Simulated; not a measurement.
# Calculated O-17 NMR of the central transition for KAs4ClO6

Cell: a COD entry, taken as it stands.

```xyz
12
Lattice="5.2520 0.0000 0.0000 -2.6260 4.5484 0.0000 0.0000 0.0000 8.8800" Properties=species:S:1:pos:R:3 pbc="T T T"
K     0.0000    0.0000    4.4400
As    0.0000    3.0322    1.8233
As    2.6260    1.5161    1.8233
As    0.0000    3.0322    7.0567
As    2.6260    1.5161    7.0567
Cl    0.0000    0.0000    0.0000
O     2.6260    0.0000    2.7848
O     1.3130    2.2742    2.7848
O    -1.3130    2.2742    2.7848
O    -1.3130    2.2742    6.0952
O     1.3130    2.2742    6.0952
O     2.6260    0.0000    6.0952
```

Atom numbers follow the list; atoms alike are taken as one site, whose name carries the number of the first.

Method: Kohn–Sham DFT, PBE, plane waves and PAW, scalar-relativistic, 420 eV cutoff, Γ-centred 5×5×3 k-points, Fermi–Dirac smearing 0.02 eV.

O-17 has I = 5/2 and Q = -25.58 mb (Pyykkö 2018); at 18.8 T its Larmor frequency is ν₀ = 108.6 MHz. Only the quadrupole interaction is simulated: positions count from each site's isotropic chemical shift, and J coupling is left out, as are shift anisotropy and dipolar coupling, which fast spinning averages.

Simulated pattern of one O site (fast magic-angle spinning, Gaussian broadening 0.1 kHz):

| offset (kHz) | height |
| --- | --- |
| -6.131 | 0 |
| -5.966 | 0 |
| -5.800 | 4 |
| -5.634 | 7 |
| -5.468 | 8 |
| -5.303 | 9 |
| -5.137 | 17 |
| -4.971 | 19 |
| -4.805 | 20 |
| -4.640 | 21 |
| -4.474 | 21 |
| -4.308 | 22 |
| -4.142 | 24 |
| -3.977 | 25 |
| -3.811 | 27 |
| -3.645 | 29 |
| -3.479 | 31 |
| -3.314 | 36 |
| -3.148 | 76 |
| -2.982 | 100 |
| -2.817 | 77 |
| -2.651 | 72 |
| -2.485 | 78 |
| -2.319 | 87 |
| -2.154 | 65 |
| -1.988 | 55 |
| -1.822 | 49 |
| -1.656 | 45 |
| -1.491 | 42 |
| -1.325 | 39 |
| -1.159 | 37 |
| -0.993 | 35 |
| -0.828 | 33 |
| -0.662 | 32 |
| -0.496 | 30 |
| -0.330 | 29 |
| -0.165 | 27 |
| 0.001 | 7 |
| 0.167 | 0 |
| 0.333 | 0 |

Problem. Which |C_Q| and η does the pattern imply?

Solution. The pattern spans 5.76 kHz before broadening and its centre of gravity is at -2.53 kHz, which fixes P_Q; the places of the horns and steps fix η. That gives P_Q = 6.76 MHz, |C_Q| = 6.18 MHz and η = 0.76. The sign of C_Q can't be read from the pattern.

At this cell the principal stresses reach 5 GPa in size with PBE, which can matter for small gradients. The largest force is 1.3 eV/Å, so the atoms aren't at the calculated equilibrium and relaxing them would move these values.

Hardware: 1 thread of Arm Neoverse V1 (aarch64; 8 cores open to the job, memory cap 2.5 GiB, no GPU), a shared host with a load of 0.3 a core. Wall time 15 s, CPU time 15 s, peak memory 0.55 GiB.
